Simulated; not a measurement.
Geometry optimisation: input, command and trajectory.

```yaml
crystal:
  lattice:
    - [2.7667050364, 0.0, 0.0]
    - [0.0, 4.6576985693, 0.0]
    - [0.0, 0.0, 4.0532174857]
  atoms:
    - { symbol: B, position: [0.0, 0.8055229705, 0.362023618] }
    - { symbol: B, position: [0.0, 0.1944770295, 0.362023618] }
    - { symbol: B, position: [0.5, 0.3055229705, 0.637976382] }
    - { symbol: B, position: [0.5, 0.6944770295, 0.637976382] }
    - { symbol: Ru, position: [0.0, 0.0, 0.8484503042] }
    - { symbol: Ru, position: [0.5, 0.5, 0.1515496958] }
basis:
  ecutwfc: 420
kpoints:
  mp_grid: { grid: [12, 8, 10] }
hamiltonian:
  xc: pbesol
scf:
  occupations: { method: gaussian, width: 0.1 }
output:
  forces: true
  stress: true
  eigenvalues: true
relax:
  adjacent_minimum: "off"
  f_tol: 0.008
  max_steps: 40
  cell: { stress_tol: 0.015, fix: [a, angles] }
```

```bash
dft run input.yaml --threads 1 --pin off --max-ram 2560MiB --backend cpu --events-out ev --progress --plain --runs-dir out
```

All numbers below come from an electronic-structure code, DFT PBEsol, scalar-relativistic, plane waves, PAW.

Of 6 frames 5 are shown, positions in Å and forces in eV/Å; the SCF threshold varies from step to step. Steps run on the plane waves of an earlier cell, with a Pulay correction in the pressure. The basis is chosen afresh for the last frame, the zero of the energies, and at times for earlier ones too; energy and pressure can step there, also at an unchanged geometry. Where two frames share a geometry here, they differ by under 2 meV/atom and 0.3 GPa.

```xyz
6
Lattice="2.7667 0.0000 0.0000 0.0000 4.6577 0.0000 0.0000 0.0000 4.0532" Properties=species:S:1:pos:R:3:forces:R:3 pbc="T T T" step=1 free_energy_over_end_meV_per_atom=0.90 pressure_GPa=3.62
B     0.0000    3.7519    1.4674    0.0000    0.1716   -0.0233
B     0.0000    0.9058    1.4674    0.0000   -0.1716   -0.0233
B     1.3834    1.4230    2.5859    0.0000    0.1716    0.0233
B     1.3834    3.2347    2.5859    0.0000   -0.1716    0.0233
Ru    0.0000    0.0000    3.4390    0.0000    0.0000   -0.0230
Ru    1.3834    2.3288    0.6143    0.0000    0.0000    0.0230
6
Lattice="2.7667 0.0000 0.0000 0.0000 4.6704 0.0000 0.0000 0.0000 4.0344" Properties=species:S:1:pos:R:3:forces:R:3 pbc="T T T" step=2 free_energy_over_end_meV_per_atom=0.14 pressure_GPa=4.46
B     0.0000    3.7655    1.4583    0.0000    0.0979    0.0005
B     0.0000    0.9049    1.4583    0.0000   -0.0979    0.0005
B     1.3834    1.4303    2.5761    0.0000    0.0979   -0.0005
B     1.3834    3.2401    2.5761    0.0000   -0.0979   -0.0005
Ru    0.0000    0.0000    3.4221    0.0000    0.0000    0.0228
Ru    1.3834    2.3352    0.6123    0.0000    0.0000   -0.0228
6
Lattice="2.7667 0.0000 0.0000 0.0000 4.6692 0.0000 0.0000 0.0000 4.0335" Properties=species:S:1:pos:R:3:forces:R:3 pbc="T T T" step=3 free_energy_over_end_meV_per_atom=0.00 pressure_GPa=4.57
B     0.0000    3.7674    1.4580    0.0000    0.0371    0.0009
B     0.0000    0.9018    1.4580    0.0000   -0.0371    0.0009
B     1.3834    1.4328    2.5755    0.0000    0.0371   -0.0009
B     1.3834    3.2364    2.5755    0.0000   -0.0371   -0.0009
Ru    0.0000    0.0000    3.4218    0.0000    0.0000    0.0027
Ru    1.3834    2.3346    0.6117    0.0000    0.0000   -0.0027
6
Lattice="2.7667 0.0000 0.0000 0.0000 4.6692 0.0000 0.0000 0.0000 4.0358" Properties=species:S:1:pos:R:3:forces:R:3 pbc="T T T" step=4 free_energy_over_end_meV_per_atom=-0.02 pressure_GPa=4.36
B     0.0000    3.7694    1.4588    0.0000   -0.0018    0.0006
B     0.0000    0.8998    1.4588    0.0000    0.0018    0.0006
B     1.3834    1.4348    2.5770    0.0000   -0.0018   -0.0006
B     1.3834    3.2344    2.5770    0.0000    0.0018   -0.0006
Ru    0.0000    0.0000    3.4232    0.0000    0.0000    0.0024
Ru    1.3834    2.3346    0.6126    0.0000    0.0000   -0.0024
6
Lattice="2.7667 0.0000 0.0000 0.0000 4.6686 0.0000 0.0000 0.0000 4.0358" Properties=species:S:1:pos:R:3:forces:R:3 pbc="T T T" step=6 free_energy_over_end_meV_per_atom=0.00 pressure_GPa=4.40
B     0.0000    3.7688    1.4588    0.0000    0.0001    0.0000
B     0.0000    0.8998    1.4588    0.0000   -0.0001    0.0000
B     1.3834    1.4345    2.5769    0.0000    0.0001    0.0000
B     1.3834    3.2341    2.5769    0.0000   -0.0001    0.0000
Ru    0.0000    0.0000    3.4233    0.0000    0.0000    0.0002
Ru    1.3834    2.3343    0.6125    0.0000    0.0000   -0.0002
```

Time: 81 s on 1 thread of Arm Neoverse V2 (shared host), peak memory 0.51 GiB.